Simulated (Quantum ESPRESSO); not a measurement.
Here is a Quantum ESPRESSO 7.5 calculation.

File pw.in:

```
&CONTROL
  calculation = 'scf'
  prefix = 'pwscf'
  outdir = './tmp'
  pseudo_dir = './pseudo'
  tprnfor = .true.
  tstress = .true.
  disk_io = 'low'
/
&SYSTEM
  ibrav = 0
  nat = 4
  ntyp = 3
  ecutwfc = 60
  ecutrho = 440
  nbnd = 25
  occupations = 'smearing'
  smearing = 'fd'
  degauss = 0.00367493
/
&ELECTRONS
  conv_thr = 8d-10
  electron_maxstep = 120
  mixing_beta = 0.5
/
ATOMIC_SPECIES
Cu    63.5460 Cu.paw.z_11.ld1.psl.v1.0.0-low.upf
Sc    44.9559 Sc_ONCV_PBE-1.0.oncvpsp.upf
O     15.9990 O.pbe-n-kjpaw_psl.0.1.UPF
CELL_PARAMETERS angstrom
   1.6077500000    0.9282348953    5.6963333333
  -1.6077500000    0.9282348953    5.6963333333
   0.0000000000   -1.8564697906    5.6963333333
ATOMIC_POSITIONS crystal
Cu     0.0000000000    0.0000000000    0.0000000000
Sc     0.5000000000    0.5000000000    0.5000000000
O      0.8948000000    0.8948000000    0.8948000000
O      0.1052000000    0.1052000000    0.1052000000
K_POINTS automatic
10 10 10 0 0 0
```

Contents of pp_density.in:

```
&INPUTPP
  prefix = 'pwscf'
  outdir = './tmp'
  filplot = 'density.dat'
  plot_num = 0
/
&PLOT
  nfile = 1
  filepp(1) = 'density.dat'
  iflag = 3
  output_format = 6
  fileout = 'density.cube'
/
```

Contents of pp_potential.in:

```
&INPUTPP
  prefix = 'pwscf'
  outdir = './tmp'
  filplot = 'potential.dat'
  plot_num = 11
/
&PLOT
  nfile = 1
  filepp(1) = 'potential.dat'
  iflag = 3
  output_format = 6
  fileout = 'potential.cube'
/
```

Potentials or basis: SSSP 1.3 efficiency PBE.

Run with:

```console
$ OMP_NUM_THREADS=1 mpirun -n 2 pw.x -nk 2 -in pw.in > pw.out
$ OMP_NUM_THREADS=1 mpirun -n 1 pp.x -in pp_density.in > pp_density.out
$ OMP_NUM_THREADS=1 mpirun -n 1 pp.x -in pp_potential.in > pp_potential.out
```

(1) Predict the largest force.

(2) What does it give for the pressure?

(3) Estimate the band gap on the k mesh.

## Answers

(1) 0.904 eV/Å.

(2) 3.2 GPa.

(3) 2.10 eV, direct.

Timing: the PBE single point behind this (4 atoms in its input) needed 2.7 min of wall time on 2 MPI ranks of Arm Neoverse V2. The host was shared, so the time is rough.
